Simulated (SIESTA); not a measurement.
# ZnCdO2 under changes of volume

One of the cells (14.965 Å³/atom); the others are scaled copies at fixed shape and fractional positions:

```
Cd Zn O
1.0
     3.46926    0.00000    0.00000
    -1.73463    3.00446    0.00000
     0.00000    0.00000    5.74305
Cd Zn O
1 1 2
Direct
  0.66667 0.33333 0.49044
  0.00000 0.00000 0.99694
  0.00000 0.00000 0.65063
  0.66667 0.33333 0.09799
```

The cell comes from a database or a generator and needn't be the stable form of this composition.

| Property | Result |
| --- | --- |
| Program | SIESTA 5.4.2 |
| Functional | PBEsol |
| Potentials or basis | PseudoDojo 0.4 standard (PBEsol files) |
| Basis | DZP (energy shift 0.003 Ry; two zetas on semicore shells) |
| Grid cutoff | 800 Ry |
| Energy shift | 0.003 Ry |
| k mesh | 9 × 9 × 5 |
| Occupations | fermi-dirac, width 0.05 eV |
| Spin | no spin polarisation |

```tsv
volume (Å³/atom)	energy over the lowest point (meV/atom)	pressure (GPa)	largest force (eV/Å)
13.792	0.00	1.5	0.083
14.085	0.03	-1.3	0.026
14.378	4.42	-3.5	0.064
14.965	?	?	?
15.259	40.76	-9.2	0.220
15.552	59.07	-10.8	0.249
```

**Question.** What does the run at 14.965 Å³/atom give?

**Answer.** Energy over the lowest point 25.36 meV/atom; pressure -7.7 GPa; largest force 0.181 eV/Å.

Worked out: A Birch-Murnaghan fit of order 3 (a polynomial in V^(-2/3)) to the other rows has its minimum at 13.94 Å³/atom with B0 = V·E''(V) = 125 GPa and B' = 4.3 at fixed shape and positions, which overstates the stiffness. It gives 25.25 meV/atom at 14.965 Å³/atom, against the run's 25.36, and -dE/dV = -7.6 GPa, against -7.7.

Energies are extrapolated to zero smearing.

Caveats: short orbitals over semicore shells can move pressures by several GPa; the basis of atomic orbitals isn't converged, which shifts pressures, moduli and gaps.

Cost: 6 timed runs behind this (PBEsol single point; inputs of 4 atoms) took 49 to 53 s of wall time each (median 51 s), on one thread of Arm Neoverse V1. Launch command of the longest: `siesta < ZnCdO2.fdf > ZnCdO2.out 2>&1`. The hosts were shared with other jobs.
